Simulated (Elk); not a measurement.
Runs of Elk 11.2.3 (patched build) on NiO. The structure is cubic, space group Fm-3m (No. 225). Conventional cell: a = 4.172 Å, b = 4.172 Å, c = 4.172 Å, α = 90.00°, β = 90.00°, γ = 90.00°. Ni (site symmetry m-3m) has 6 O at 2.09 Å as nearest neighbours. Around O (site symmetry m-3m) lie 6 Ni at 2.09 Å. 

| level | U | double counting (1 fully localised limit, 2 around mean field) | dft+u | gap on the mesh (eV) | moment (μB) |
| --- | --- | --- | --- | --- | --- |
| PBEsol+U | Ni d U = 4 eV | FLL | [[1, 1], [1, 2, 0.146997, 0.0]] | 1.24 | 2.00 |
| PBEsol | - | - | - | (b) | 1.08 |
| PBEsol+U | Ni d U = 2 eV | FLL | [[1, 1], [1, 2, 0.073499, 0.0]] | 0.16 | 2.00 |
| PBEsol+U | Ni d U = 6 eV | FLL | [[1, 1], [1, 2, 0.220496, 0.0]] | (a) | 2.00 |

Alike in all rows: task density of states; potentials or basis APW+lo; spin collinear, ferromagnetic start; cell as given; k mesh 8 × 8 × 8; smearing fermi-dirac 0.05 eV; rgkmax 8.

Q: Estimate the missing entries.

A: (a) 2.26; (b) none.

Caveats: no other magnetic states were tried; a cell with one magnetic atom can't hold antiferromagnetic order, which such compounds often take; some core charge leaks from the spheres; the moments came out against the seed fields (some runs); their overall sign has no meaning (some runs); semilocal functionals often make such compounds metallic where correlation or magnetic order opens a gap, which also shifts bond lengths (some runs).

A k mesh can miss the band edges.

Time and hardware: 4 timed runs behind this (inputs of 2 atoms) needed 89 s to 1.9 min of wall time each, on 2 threads of Arm Neoverse V1. Launch command: `OMP_NUM_THREADS=2 elk`. The hosts were shared with other jobs.
